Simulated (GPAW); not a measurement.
# TaS2 (P-3m1) in GPAW: relaxation of cell and atoms with PBEsol

Aim: the relaxation of cell and atoms of TaS2 with PBEsol.

Everything below comes from runs of GPAW 26.7.0. Logs are shortened: lines on timing, memory, paths and dates and some standing lists are left out, and cuts for length are marked. The log counts tension as positive stress, the text compression.

### 1 The structure

Symmetry: P-3m1, No. 164, trigonal system. Conventional cell: a = 3.350 Å, b = 3.350 Å, c = 5.860 Å, α = 90.00°, β = 90.00°, γ = 120.00°. Ta (site symmetry -3m) is surrounded by 6 S at 2.43 Å. Around S (site symmetry 3m) lie 3 Ta at 2.43 Å.

### 2 Relaxation of cell and atoms, PBEsol

run.py reads:

```python
from ase.filters import FrechetCellFilter
from ase.io import read, write
from ase.optimize import BFGS
from gpaw import GPAW, PW, setup_paths

setup_paths.insert(0, '.')

atoms = read('POSCAR')

calc = GPAW(mode=PW(600),
            xc='PBEsol',
            kpts={'size': (9, 9, 5), 'gamma': True},
            occupations={'name': 'fermi-dirac', 'width': 0.05},
            nbands=25,
            convergence={'density': 1e-05, 'forces': 0.0001},
            maxiter=150,
            txt='gpaw.txt')
atoms.calc = calc
opt = BFGS(FrechetCellFilter(atoms), trajectory='relax.traj', logfile='-')
done = opt.run(fmax=0.05, steps=60)
calc.write('gs.gpw')
write('result.traj', atoms)
print('Converged:', done)
print('Cell:', atoms.cell.cellpar().round(4))
print('Volume:', round(atoms.get_volume(), 4))
print(atoms.get_scaled_positions().round(5))
```

POSCAR reads:

```
TaS2
1.0
    3.3500000000      0.0000000000      0.0000000000
   -1.6750000000      2.9011851027      0.0000000000
    0.0000000000      0.0000000000      5.8600000000
Ta S
1 2
Direct
    0.0000000000      0.0000000000      0.0000000000
    0.6666666667      0.3333333333      0.7500000000
    0.3333333333      0.6666666667      0.2500000000
```

Potentials or basis: PAW data sets generated in the run's folder for this functional, pw.

Run with:

```bash
$ gpaw-setup -f PBEsol S Ta
$ OMP_NUM_THREADS=1 python run.py
```

gpaw.txt:

```text
__  _  _
 | _ |_)|_||  |
 |__||  | ||/\| - 26.7.0

Input parameters:
  mode=PW(ecut=600.0),
  convergence={'density': 1e-05, 'forces': 0.0001},
  kpts=MonkhorstPack(size=(9, 9, 5), gamma=True),
  maxiter=150,
  nbands=25,
  occupations=Occupations(name='fermi-dirac', width=0.05),
  xc=XC(name='PBEsol')

Diagonalizing LCAO Hamiltonian
Converting LCAO to pw mode

            S

         S

       Ta

Atoms  # Å, Bohr magnetons
|   | symbol |         x |        y |        z |    initial magnetic moments |
|---|--------|-----------|----------|----------|-----------------------------|
| 0 |     Ta |  0.000000 | 0.000000 | 0.000000 | ( 0.0000,  0.0000,  0.0000) |
| 1 |      S |  1.675000 | 0.967062 | 4.395000 | ( 0.0000,  0.0000,  0.0000) |
| 2 |      S | -0.000000 | 1.934123 | 1.465000 | ( 0.0000,  0.0000,  0.0000) |

Unit cell  # Å
| periodic |         x |        y |        z |  lengths |     angles |
|----------|-----------|----------|----------|----------|------------|
|      yes |  3.350000 | 0.000000 | 0.000000 | 3.350000 |  90.000000 |
|      yes | -1.675000 | 2.901185 | 0.000000 | 3.350000 |  90.000000 |
|      yes |  0.000000 | 0.000000 | 5.860000 | 5.860000 | 120.000000 |

Number of symmetries: 12
Symmetry operations  # r_c * U_cc + t_c -> r_c
|    | kind |            matrix            |
|----|------|------------------------------|
|  0 |  σ   |  1, 1, 0,  0,-1, 0,  0, 0, 1 |
|  1 |  S6  |  1, 1, 0, -1, 0, 0,  0, 0,-1 |
|  2 |  E   |  1, 0, 0,  0, 1, 0,  0, 0, 1 |
|  3 |  C2  |  1, 0, 0, -1,-1, 0,  0, 0,-1 |
|  4 |  C2  |  0, 1, 0,  1, 0, 0,  0, 0,-1 |
|  5 |  C3  |  0, 1, 0, -1,-1, 0,  0, 0, 1 |
|  6 |  S6  |  0,-1, 0,  1, 1, 0,  0, 0,-1 |
|  7 |  σ   |  0,-1, 0, -1, 0, 0,  0, 0, 1 |
|  8 |  σ   | -1, 0, 0,  1, 1, 0,  0, 0, 1 |
[... 219 lines left out ...]
Atoms  # Å, Bohr magnetons
|   | symbol |         x |         y |         z |    initial magnetic moments |
|---|--------|-----------|-----------|-----------|-----------------------------|
| 0 |     Ta |  0.000000 | -0.000000 | -0.000000 | ( 0.0000,  0.0000,  0.0000) |
| 1 |      S |  1.677698 |  0.968619 |  4.400872 | ( 0.0000,  0.0000,  0.0000) |
| 2 |      S | -0.000000 |  1.937238 |  1.486775 | ( 0.0000,  0.0000,  0.0000) |

Unit cell  # Å
| periodic |         x |         y |        z |  lengths |     angles |
|----------|-----------|-----------|----------|----------|------------|
|      yes |  3.355395 | -0.000000 | 0.000000 | 3.355395 |  90.000000 |
|      yes | -1.677698 |  2.905858 | 0.000000 | 3.355395 |  90.000000 |
|      yes | -0.000000 |  0.000000 | 5.887647 | 5.887647 | 120.000000 |

Number of symmetries: 12
Symmetry operations  # r_c * U_cc + t_c -> r_c
|    | kind |            matrix            |
|----|------|------------------------------|
|  0 |  σ   |  1, 1, 0,  0,-1, 0,  0, 0, 1 |
|  1 |  S6  |  1, 1, 0, -1, 0, 0,  0, 0,-1 |
|  2 |  E   |  1, 0, 0,  0, 1, 0,  0, 0, 1 |
|  3 |  C2  |  1, 0, 0, -1,-1, 0,  0, 0,-1 |
|  4 |  C2  |  0, 1, 0,  1, 0, 0,  0, 0,-1 |
|  5 |  C3  |  0, 1, 0, -1,-1, 0,  0, 0, 1 |
|  6 |  S6  |  0,-1, 0,  1, 1, 0,  0, 0,-1 |
|  7 |  σ   |  0,-1, 0, -1, 0, 0,  0, 0, 1 |
|  8 |  σ   | -1, 0, 0,  1, 1, 0,  0, 0, 1 |
[... 196 lines left out ...]
Stress tensor  # eV/Ang^3
|         x |         y |         z |
|-----------|-----------|-----------|
| -0.004048 | -0.000000 |  0.000000 |
| -0.000000 | -0.004048 | -0.000000 |
|  0.000000 | -0.000000 | -0.031616 |

Forces  # eV/Ang
|       x |        y |        z |
|---------|----------|----------|
| 0.00000 |  0.00000 |  0.00000 |  # Ta   0
| 0.00000 |  0.00000 | -0.62997 |  # S    1
| 0.00000 | -0.00000 |  0.62997 |  # S    2

Interpolating wave functions to new cell
[... 7 lines left out ...]
Atoms  # Å, Bohr magnetons
|   | symbol |         x |        y |        z |    initial magnetic moments |
|---|--------|-----------|----------|----------|-----------------------------|
| 0 |     Ta |  0.000000 | 0.000000 | 0.000000 | ( 0.0000,  0.0000,  0.0000) |
| 1 |      S |  1.679337 | 0.969566 | 4.409807 | ( 0.0000,  0.0000,  0.0000) |
| 2 |      S | -0.000000 | 1.939131 | 1.520403 | ( 0.0000,  0.0000,  0.0000) |

[... 244 lines left out ...]
| 2 |      S | -0.000000 | 1.937019 | 1.524924 | ( 0.0000,  0.0000,  0.0000) |

Unit cell  # Å
| periodic |         x |         y |         z |  lengths |     angles |
|----------|-----------|-----------|-----------|----------|------------|
|      yes |  3.355015 | -0.000000 | -0.000000 | 3.355015 |  90.000000 |
|      yes | -1.677507 |  2.905528 | -0.000000 | 3.355015 |  90.000000 |
|      yes | -0.000000 |  0.000000 |  5.935649 | 5.935649 | 120.000000 |

Number of symmetries: 12
Symmetry operations  # r_c * U_cc + t_c -> r_c
|    | kind |            matrix            |
|----|------|------------------------------|
|  0 |  σ   |  1, 1, 0,  0,-1, 0,  0, 0, 1 |
|  1 |  S6  |  1, 1, 0, -1, 0, 0,  0, 0,-1 |
|  2 |  E   |  1, 0, 0,  0, 1, 0,  0, 0, 1 |
|  3 |  C2  |  1, 0, 0, -1,-1, 0,  0, 0,-1 |
|  4 |  C2  |  0, 1, 0,  1, 0, 0,  0, 0,-1 |
|  5 |  C3  |  0, 1, 0, -1,-1, 0,  0, 0, 1 |
|  6 |  S6  |  0,-1, 0,  1, 1, 0,  0, 0,-1 |
|  7 |  σ   |  0,-1, 0, -1, 0, 0,  0, 0, 1 |
|  8 |  σ   | -1, 0, 0,  1, 1, 0,  0, 0, 1 |
[... 193 lines left out ...]
No gap
No difference between direct/indirect transitions

Stress tensor  # eV/Ang^3
|        x |        y |         z |
|----------|----------|-----------|
| 0.012259 | 0.000000 |  0.000000 |
| 0.000000 | 0.012259 |  0.000000 |
| 0.000000 | 0.000000 | -0.000464 |

Forces  # eV/Ang
|        x |        y |        z |
|----------|----------|----------|
|  0.00000 |  0.00000 |  0.00000 |  # Ta   0
|  0.00000 | -0.00000 | -0.02435 |  # S    1
| -0.00000 |  0.00000 |  0.02435 |  # S    2
[... 9 lines left out ...]
Atoms  # Å, Bohr magnetons
|   | symbol |         x |         y |         z |    initial magnetic moments |
|---|--------|-----------|-----------|-----------|-----------------------------|
| 0 |     Ta |  0.000000 | -0.000000 | -0.000000 | ( 0.0000,  0.0000,  0.0000) |
| 1 |      S |  1.664941 |  0.961254 |  4.413434 | ( 0.0000,  0.0000,  0.0000) |
| 2 |      S | -0.000000 |  1.922508 |  1.542904 | ( 0.0000,  0.0000,  0.0000) |

Unit cell  # Å
| periodic |         x |        y |         z |  lengths |     angles |
|----------|-----------|----------|-----------|----------|------------|
|      yes |  3.329882 | 0.000000 | -0.000000 | 3.329882 |  90.000000 |
|      yes | -1.664941 | 2.883762 |  0.000000 | 3.329882 |  90.000000 |
|      yes | -0.000000 | 0.000000 |  5.956338 | 5.956338 | 120.000000 |

Number of symmetries: 12
Symmetry operations  # r_c * U_cc + t_c -> r_c
|    | kind |            matrix            |
|----|------|------------------------------|
|  0 |  σ   |  1, 1, 0,  0,-1, 0,  0, 0, 1 |
|  1 |  S6  |  1, 1, 0, -1, 0, 0,  0, 0,-1 |
|  2 |  E   |  1, 0, 0,  0, 1, 0,  0, 0, 1 |
|  3 |  C2  |  1, 0, 0, -1,-1, 0,  0, 0,-1 |
|  4 |  C2  |  0, 1, 0,  1, 0, 0,  0, 0,-1 |
|  5 |  C3  |  0, 1, 0, -1,-1, 0,  0, 0, 1 |
|  6 |  S6  |  0,-1, 0,  1, 1, 0,  0, 0,-1 |
|  7 |  σ   |  0,-1, 0, -1, 0, 0,  0, 0, 1 |
|  8 |  σ   | -1, 0, 0,  1, 1, 0,  0, 0, 1 |
[... 197 lines left out ...]
Stress tensor  # eV/Ang^3
|        x |        y |        z |
|----------|----------|----------|
| 0.005827 | 0.000000 | 0.000000 |
| 0.000000 | 0.005827 | 0.000000 |
| 0.000000 | 0.000000 | 0.005136 |

Forces  # eV/Ang
|        x |       y |        z |
|----------|---------|----------|
| -0.00000 | 0.00000 |  0.00000 |  # Ta   0
| -0.00000 | 0.00000 |  0.08036 |  # S    1
| -0.00000 | 0.00000 | -0.08036 |  # S    2

Interpolating wave functions to new cell
[... 7 lines left out ...]
Atoms  # Å, Bohr magnetons
|   | symbol |         x |         y |         z |    initial magnetic moments |
|---|--------|-----------|-----------|-----------|-----------------------------|
| 0 |     Ta |  0.000000 | -0.000000 | -0.000000 | ( 0.0000,  0.0000,  0.0000) |
| 1 |      S |  1.660957 |  0.958954 |  4.412742 | ( 0.0000,  0.0000,  0.0000) |
| 2 |      S | -0.000000 |  1.917908 |  1.543636 | ( 0.0000,  0.0000,  0.0000) |

Unit cell  # Å
| periodic |         x |         y |         z |  lengths |     angles |
|----------|-----------|-----------|-----------|----------|------------|
|      yes |  3.321913 | -0.000000 | -0.000000 | 3.321913 |  90.000000 |
|      yes | -1.660957 |  2.876861 |  0.000000 | 3.321913 |  90.000000 |
|      yes | -0.000000 |  0.000000 |  5.956379 | 5.956379 | 120.000000 |

Number of symmetries: 12
Symmetry operations  # r_c * U_cc + t_c -> r_c
|    | kind |            matrix            |
|----|------|------------------------------|
|  0 |  σ   |  1, 1, 0,  0,-1, 0,  0, 0, 1 |
|  1 |  S6  |  1, 1, 0, -1, 0, 0,  0, 0,-1 |
|  2 |  E   |  1, 0, 0,  0, 1, 0,  0, 0, 1 |
|  3 |  C2  |  1, 0, 0, -1,-1, 0,  0, 0,-1 |
|  4 |  C2  |  0, 1, 0,  1, 0, 0,  0, 0,-1 |
|  5 |  C3  |  0, 1, 0, -1,-1, 0,  0, 0, 1 |
|  6 |  S6  |  0,-1, 0,  1, 1, 0,  0, 0,-1 |
|  7 |  σ   |  0,-1, 0, -1, 0, 0,  0, 0, 1 |
|  8 |  σ   | -1, 0, 0,  1, 1, 0,  0, 0, 1 |
[... 217 lines left out ...]
Atoms  # Å, Bohr magnetons
|   | symbol |         x |         y |         z |    initial magnetic moments |
|---|--------|-----------|-----------|-----------|-----------------------------|
| 0 |     Ta |  0.000000 | -0.000000 | -0.000000 | ( 0.0000,  0.0000,  0.0000) |
| 1 |      S |  1.660060 |  0.958436 |  4.411794 | ( 0.0000,  0.0000,  0.0000) |
| 2 |      S | -0.000000 |  1.916872 |  1.542026 | ( 0.0000,  0.0000,  0.0000) |

Unit cell  # Å
| periodic |         x |        y |         z |  lengths |     angles |
|----------|-----------|----------|-----------|----------|------------|
|      yes |  3.320120 | 0.000000 | -0.000000 | 3.320120 |  90.000000 |
|      yes | -1.660060 | 2.875308 |  0.000000 | 3.320120 |  90.000000 |
|      yes | -0.000000 | 0.000000 |  5.953819 | 5.953819 | 120.000000 |

Number of symmetries: 12
Symmetry operations  # r_c * U_cc + t_c -> r_c
|    | kind |            matrix            |
|----|------|------------------------------|
|  0 |  σ   |  1, 1, 0,  0,-1, 0,  0, 0, 1 |
|  1 |  S6  |  1, 1, 0, -1, 0, 0,  0, 0,-1 |
|  2 |  E   |  1, 0, 0,  0, 1, 0,  0, 0, 1 |
|  3 |  C2  |  1, 0, 0, -1,-1, 0,  0, 0,-1 |
|  4 |  C2  |  0, 1, 0,  1, 0, 0,  0, 0,-1 |
|  5 |  C3  |  0, 1, 0, -1,-1, 0,  0, 0, 1 |
|  6 |  S6  |  0,-1, 0,  1, 1, 0,  0, 0,-1 |
|  7 |  σ   |  0,-1, 0, -1, 0, 0,  0, 0, 1 |
|  8 |  σ   | -1, 0, 0,  1, 1, 0,  0, 0, 1 |
[... 192 lines left out ...]
No gap
No difference between direct/indirect transitions

Stress tensor  # eV/Ang^3
|         x |         y |        z |
|-----------|-----------|----------|
| -0.000020 | -0.000000 | 0.000000 |
| -0.000000 | -0.000020 | 0.000000 |
|  0.000000 |  0.000000 | 0.000675 |

Forces  # eV/Ang
|        x |        y |        z |
|----------|----------|----------|
|  0.00000 |  0.00000 |  0.00000 |  # Ta   0
|  0.00000 |  0.00000 | -0.00211 |  # S    1
| -0.00000 | -0.00000 |  0.00211 |  # S    2

# Writing to gs.gpw (mode='')
```

It took 4.2 min on 1 thread of Arm Neoverse V1, shared host; peak memory 0.32 GiB.

Results:

* Free energy: -22.5965 eV
* Relaxed volume: 18.95 Å³/atom
* Relaxed cell: a = 3.320 Å, b = 3.320 Å, c = 5.954 Å, α = 90.00°, β = 90.00°, γ = 120.00°
* Space group after relaxing (to 0.05 Å): P-3m1 (No. 164)
* Energy gained by relaxing: 23.8 meV/atom
* Ionic steps: 7
* Pressure after relaxing: 0.0 GPa
* Band gap on the k mesh: none (metal or under the smearing width)

Forces on the atoms (eV/Å):
```
Ta   0.000  0.000  0.000
S    0.000  0.000 -0.002
S    0.000  0.000  0.002
```

Stress tensor (GPa, compression positive):
```
 0.00  0.00  0.00
 0.00  0.00  0.00
 0.00  0.00 -0.11
```

The path:
```csv
step,energy change (eV),largest force (eV/Å),pressure (GPa),volume (Å³)
1,0.0000,1.0355,4.68,56.95
2,-0.0384,0.6300,2.12,57.41
3,-0.0617,0.0691,-1.17,57.93
4,-0.0637,0.0243,-1.28,57.86
5,-0.0705,0.0804,-0.90,57.20
6,-0.0714,0.0361,-0.32,56.92
7,-0.0715,0.0021,-0.03,56.84
```

Final structure:
```
CELL_PARAMETERS angstrom
3.32012 0.00000 0.00000
-1.66006 2.87531 0.00000
0.00000 0.00000 5.95382
ATOMIC_POSITIONS crystal
Ta 0.00000 0.00000 0.00000
S 0.66667 0.33333 0.74100
S 0.33333 0.66667 0.25900
```

Caveat: the real-space grid changes only in steps as the cell moves; this functional lacks dispersion, which binds the layers, so the pressure and a relaxed spacing across them are unreliable. Spin-orbit coupling is left out, which matters for the levels of Ta.
